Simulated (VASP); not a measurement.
# BaO: MP2 pressure from two volumes

BaO, Fm-3m (no. 225), 2 atoms in the cell. HF, MP2 total energies; PAW potentials Ba_sv_GW, O_GW (PBE set).

k mesh of the Hartree-Fock energy: 4 × 4 × 4; Volumes (share of the given one): 0.97, 1.03; Algorithm: canonical MP2.

## Input

INCAR.step1:
```
ISMEAR = 0 ; SIGMA = 0.01
EDIFF = 1E-7 ; PREC = Accurate
LASPH = True ; LREAL = False
LCHARG = False ; ENCUT = 550
GGA = PE ; LWAVE = True
ALGO = Normal
```

INCAR.step2:
```
ISMEAR = 0 ; SIGMA = 0.01
EDIFF = 1E-6 ; PREC = Accurate
LASPH = True ; LREAL = False
LCHARG = False ; ENCUT = 550
GGA = PE ; LHFCALC = True
AEXX = 1.0 ; ALDAC = 0.0
AGGAC = 0.0 ; HFRCUT = -1
PRECFOCK = Fast ; ALGO = All
LWAVE = False ; KPAR = 4
```

INCAR.step3:
```
ISMEAR = 0 ; SIGMA = 0.01
EDIFF = 1E-6 ; PREC = Accurate
LASPH = True ; LREAL = False
LCHARG = False ; ENCUT = 550
GGA = PE ; LWAVE = True
ALGO = Normal
```

INCAR.step4:
```
ISMEAR = 0 ; SIGMA = 0.01
EDIFF = 1E-7 ; PREC = Accurate
LASPH = True ; LREAL = False
LCHARG = False ; ENCUT = 550
GGA = PE ; LHFCALC = True
AEXX = 1.0 ; ALDAC = 0.0
AGGAC = 0.0 ; HFRCUT = -1
PRECFOCK = Fast ; ALGO = All
LWAVE = True
```

INCAR.step5, as INCAR.step4 but for:
```
- EDIFF = 1E-7
- ALGO = All
+ EDIFF = 1E-8
+ ALGO = Exact
+ NELM = 1
+ NBANDS = 1243
```

INCAR.step6, as INCAR.step5 but for:
```
- HFRCUT = -1
- ALGO = Exact
- NELM = 1
- NBANDS = 1243
- LWAVE = True
+ ALGO = MP2
+ LMAXFOCKAE = 4
+ NBANDS = 1244
+ LWAVE = False
```

INCAR.step11, as INCAR.step6 but for:
```
- ALGO = MP2
- LMAXFOCKAE = 4
- NBANDS = 1244
- LWAVE = False
+ HFRCUT = -1
+ ALGO = Exact
+ NELM = 1
+ NBANDS = 1260
+ LWAVE = True
```

INCAR.step12, as INCAR.step11 but for:
```
- HFRCUT = -1
- ALGO = Exact
- NELM = 1
- LWAVE = True
+ ALGO = MP2
+ LMAXFOCKAE = 4
+ LWAVE = False
```

KPOINTS.step1:
```
Automatic mesh
0
Gamma
  4 4 4
  0 0 0
```

KPOINTS.step3:
```
Automatic mesh
0
Gamma
  2 2 2
  0 0 0
```

POSCAR.step1:
```
BaO
1.0
    0.0000000000      2.7222203229      2.7222203229
    2.7222203229      0.0000000000      2.7222203229
    2.7222203229      2.7222203229      0.0000000000
Ba O
1 1
Direct
    0.0000000000      0.0000000000      0.0000000000
    0.5000000000      0.5000000000      0.5000000000
```

POSCAR.step7:
```
BaO
1.0
    0.0000000000      2.7772294936      2.7772294936
    2.7772294936      0.0000000000      2.7772294936
    2.7772294936      2.7772294936      0.0000000000
Ba O
1 1
Direct
    0.0000000000      0.0000000000      0.0000000000
    0.5000000000      0.5000000000      0.5000000000
```

Commands (each step's output is kept before the next begins):
```
cat potpaw_PBE.64/Ba_sv_GW/POTCAR potpaw_PBE.64/O_GW/POTCAR > POTCAR
cp INCAR.step1 INCAR
cp KPOINTS.step1 KPOINTS
cp POSCAR.step1 POSCAR
mpirun -np 4 vasp_std > vasp.out
cp INCAR.step2 INCAR
mpirun -np 4 vasp_std > vasp.out
rm WAVECAR CHG
cp INCAR.step3 INCAR
cp KPOINTS.step3 KPOINTS
mpirun -np 4 vasp_std > vasp.out
cp INCAR.step4 INCAR
mpirun -np 4 vasp_std > vasp.out
cp INCAR.step5 INCAR
mpirun -np 4 vasp_std > vasp.out
cp INCAR.step6 INCAR
mpirun -np 4 vasp_std > vasp.out
rm WAVECAR CHG
cp INCAR.step1 INCAR
cp KPOINTS.step1 KPOINTS
cp POSCAR.step7 POSCAR
mpirun -np 4 vasp_std > vasp.out
cp INCAR.step2 INCAR
mpirun -np 4 vasp_std > vasp.out
rm WAVECAR CHG
cp INCAR.step3 INCAR
cp KPOINTS.step3 KPOINTS
mpirun -np 4 vasp_std > vasp.out
cp INCAR.step4 INCAR
mpirun -np 4 vasp_std > vasp.out
cp INCAR.step11 INCAR
mpirun -np 4 vasp_std > vasp.out
cp INCAR.step12 INCAR
mpirun -np 4 vasp_std > vasp.out
```

## Result

- MP2 pressure (GPa): 2.5
- Pressure in Hartree-Fock (GPa): 6.2
- Volumes (Å³/atom): 20.173, 21.421
- Energy, smaller less larger volume (meV/atom): 19.5
- Pressure from correlation alone (GPa): -3.7

The pressure is the energy difference between the two volumes (0.97 and 1.03 of the given one) over their difference.

VASP 6.6.1 took 5779 s on 4 cores (Intel Xeon Platinum 8488C (Sapphire Rapids)), a shared host.
